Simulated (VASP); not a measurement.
# TaP (I4_1md) in VASP: a series of runs, part 3 of 3

VASP 6.6.1.

### 5 Relaxation of cell and atoms, PBE

This run uses another cell than the first one, of 15.84 Å³/atom, 1.005 times its volume.

Contents of INCAR:

```
  ALGO = Normal
  EDIFF = 1E-7
  EDIFFG = -0.005
  ENCUT = 300
  GGA = PE
  IBRION = 2
  ISIF = 3
  ISMEAR = 1
  KPAR = 2
  LASPH = True
  LCHARG = False
  LREAL = False
  LWAVE = False
  NELM = 80
  NSW = 90
  PREC = Accurate
  SIGMA = 0.1
```

Contents of KPOINTS:

```
k-points
0
Gamma
  8 8 8
```

Contents of POSCAR:

```
TaP                                     
1.0
   -1.6661592475      1.6661592475      5.7048322854
    1.6661592475     -1.6661592475      5.7048322854
    1.6661592475      1.6661592475     -5.7048322854
  Ta              P             
     2     2
Direct
     0.7495103311431773    0.2495103311431772    0.5000000000000000
     0.9995103311431773    0.9995103311431773    1.0000000000000000
     0.1664916588568209    0.6664916588568207    0.5000000000000000
     0.4164916588568209    0.4164916588568209    0.0000000000000000
```

Potentials or basis: VASP PAW PBE potentials, release 64 (Ta, P).

On the command line:

```sh
cat potpaw_PBE.64/Ta/POTCAR potpaw_PBE.64/P/POTCAR > POTCAR
mpirun -np 2 vasp_std > vasp.out
```

OUTCAR:

```text
EDIFF = 1E-7
   EDIFFG = -0.005
   ENCUT = 300
   GGA = PE
   IBRION = 2
   ISIF = 3
   ISMEAR = 1
   LASPH = True
   LREAL = False
   NELM = 80
   NSW = 90
   PREC = Accurate

 ion  position               nearest neighbor table
   1  0.750  0.250  0.500-   4 2.53   4 2.53   3 2.54   3 2.54   3 2.54   3 2.54   2 3.30   2 3.30
                             2 3.30   2 3.30
   2  1.000  1.000  0.000-   3 2.53   3 2.53   4 2.54   4 2.54   4 2.54   4 2.54   1 3.30   1 3.30
                             1 3.30   1 3.30
   3  0.166  0.666  0.500-   2 2.53   2 2.53   1 2.54   1 2.54   1 2.54   1 2.54
   4  0.416  0.416  0.000-   1 2.53   1 2.53   2 2.54   2 2.54   2 2.54   2 2.54

  LATTYP: Found a body centered tetragonal cell.
 ALAT       =     3.3323184950
 C/A-ratio  =     3.4239417955

  Lattice vectors:

 A1 = (  -1.6661592475,   1.6661592475,   5.7048322854)
 A2 = (   1.6661592475,  -1.6661592475,   5.7048322854)
 A3 = (   1.6661592475,   1.6661592475,  -5.7048322854)

Analysis of symmetry for initial positions (statically):
=====================================================================
 Subroutine PRICEL returns:
[... 250 lines left out ...]
     14      11.1733      0.00000
[... 377 lines left out ...]
      1      -2.9656      2.00000
      2      -2.6928      2.00000
      3       1.4019      2.00000
      4       1.9609      2.00000
      5       3.3272      2.00000
      6       4.0304      2.00000
      7       4.7664      2.00000
      8       4.9812      2.00000
      9       6.7590      2.00000
     10       6.9425      2.00000
     11       9.2754     -0.00000
     12      10.6236      0.00000
     13      11.2168      0.00000
     14      11.4245      0.00000

 [... further k-points ...]

------------------------ aborting loop because EDIFF is reached ----------------------------------------

  FORCE on cell =-STRESS in cart. coord.  units (eV):
  Direction    XX          YY          ZZ          XY          YZ          ZX
  --------------------------------------------------------------------------------------
  -------------------------------------------------------------------------------------
  Total        0.0165333      0.0165333      0.0052381      0.0000000      0.0000000      0.0000000
  in kB        0.4182704      0.4182704      0.1325161      0.0000000      0.0000000      0.0000000
  external PRESSURE =       0.3230189 kB  Pullay stress =       0.0000000 kB

 VOLUME and BASIS-vectors are now :
 -----------------------------------------------------------------------------
  energy-cutoff  :      300.00
  volume of cell :       63.33
      direct lattice vectors                 reciprocal lattice vectors
    -1.666219596  1.666219596  5.702792024     0.000000000  0.300080494  0.087676352
     1.666219596 -1.666219596  5.702792024     0.300080494  0.000000000  0.087676352
     1.666219596  1.666219596 -5.702792024     0.300080494  0.300080494  0.000000000

 POSITION                                       TOTAL-FORCE (eV/Angst)
 -----------------------------------------------------------------------------------
      0.00000      1.66622      2.84561         0.000000      0.000000     -0.001945
      1.66622      1.66622      5.69701        -0.000000     -0.000000     -0.001945
      1.66622      0.00000      1.89913         0.000000      0.000000      0.001945
      0.00000      0.00000      4.75053        -0.000000     -0.000000      0.001945
 -----------------------------------------------------------------------------------
    total drift:                               -0.000000     -0.000000     -0.000547

  FREE ENERGIE OF THE ION-ELECTRON SYSTEM (eV)
  ---------------------------------------------------
  free  energy   TOTEN  =       -38.2383538212 eV

  energy  without entropy=      -38.2379831413  energy(sigma->0) =      -38.23823026

 reached required accuracy - stopping structural energy minimisation
```

OSZICAR:

```text
N       E                     dE             d eps       ncg     rms          rms(c)
DAV:   1     0.315079557710E+02    0.31508E+02   -0.61096E+03  1652   0.779E+02
DAV:   2    -0.372767944520E+02   -0.68785E+02   -0.67006E+02  2196   0.157E+02
DAV:   3    -0.403987534897E+02   -0.31220E+01   -0.30962E+01  2366   0.340E+01
DAV:   4    -0.404378055917E+02   -0.39052E-01   -0.39018E-01  2114   0.443E+00
[... 12 lines left out ...]
DAV:   1    -0.382383583204E+02   -0.13019E-04   -0.53737E-04  1736   0.157E-01    0.182E-02
DAV:   2    -0.382383545714E+02    0.37490E-05   -0.14596E-05  2376   0.242E-02    0.104E-02
DAV:   3    -0.382383536005E+02    0.97084E-06   -0.48286E-06  2198   0.126E-02    0.225E-03
DAV:   4    -0.382383537422E+02   -0.14170E-06   -0.30623E-07  2242   0.372E-03    0.178E-03
DAV:   5    -0.382383538212E+02   -0.79006E-07   -0.18948E-08  1408   0.892E-04
   2 F= -.38238354E+02 E0= -.38238230E+02  d E =-.857524E-05
```

CONTCAR:

```text
TaP
   1.00000000000000
    -1.6662195961672501    1.6662195961672501    5.7027920244004884
     1.6662195961672501   -1.6662195961672501    5.7027920244004884
     1.6662195961672501    1.6662195961672501   -5.7027920244004884
  Ta              P
     2     2
Direct
     0.7494927885645993    0.2494927885645993    0.5000000000000000
     0.9994927885645993    0.9994927885645993    1.0000000000000000
     0.1665092014353987    0.6665092014353987    0.5000000000000000
     0.4165092014353987    0.4165092014353987    0.0000000000000000

  0.00000000E+00  0.00000000E+00  0.00000000E+00
  0.00000000E+00  0.00000000E+00  0.00000000E+00
  0.00000000E+00  0.00000000E+00  0.00000000E+00
  0.00000000E+00  0.00000000E+00  0.00000000E+00
```

Run time: 34 s. Hardware: 2 MPI ranks of AMD EPYC 9R45 (Zen 5), shared host; peak memory 0.18 GiB.

Results:

| Quantity | Value |
| --- | --- |
| Free energy | -38.2384 eV |
| Relaxed volume | 15.83 Å³/atom |
| Relaxed cell | a = 6.170 Å, b = 6.170 Å, c = 6.170 Å, α = 148.67°, β = 148.67°, γ = 44.90° |
| Space group after relaxing (to 0.05 Å) | I4_1md (No. 109) |
| Energy gained by relaxing | 0.0 meV/atom |
| Ionic steps | 2 |
| Pressure after relaxing | 0.0 GPa |
| Band gap on the k mesh | none (metal or under the smearing width) |

Final structure:
```
Ta P
1.0
    -1.66622    1.66622    5.70279
     1.66622   -1.66622    5.70279
     1.66622    1.66622   -5.70279
Ta P
2 2
Direct
  0.74949 0.24949 0.50000
  0.99949 0.99949 0.00000
  0.16651 0.66651 0.50000
  0.41651 0.41651 0.00000
```

Levels at points of the mesh, in eV from the Fermi level:
```csv
k point,band 6,band 7,band 8,band 9,band 10,band 11,band 12,band 13,band 14
"(0.00, 0.00, 0.00)",-2.55,-2.49,-1.97,-1.65,-1.65,1.01,1.95,2.57,3.18
"(0.50, 0.00, 0.00)",-3.53,-2.56,-2.40,-1.73,-0.29,0.11,1.49,2.52,2.98
"(0.50, 0.50, 0.00)",-5.16,-3.27,-3.27,-1.02,-1.02,3.41,3.41,3.58,3.58
"(0.50, 0.50, 0.50)",-3.03,-3.00,-3.00,-0.94,-0.94,1.44,1.44,2.75,2.75
```

Caveat: the cutoff is under 1.25 times the usual one of these potentials, so pressure, stress and relaxed cells hold a basis-set (Pulay) error. Spin-orbit coupling is left out, which matters for the levels of Ta.
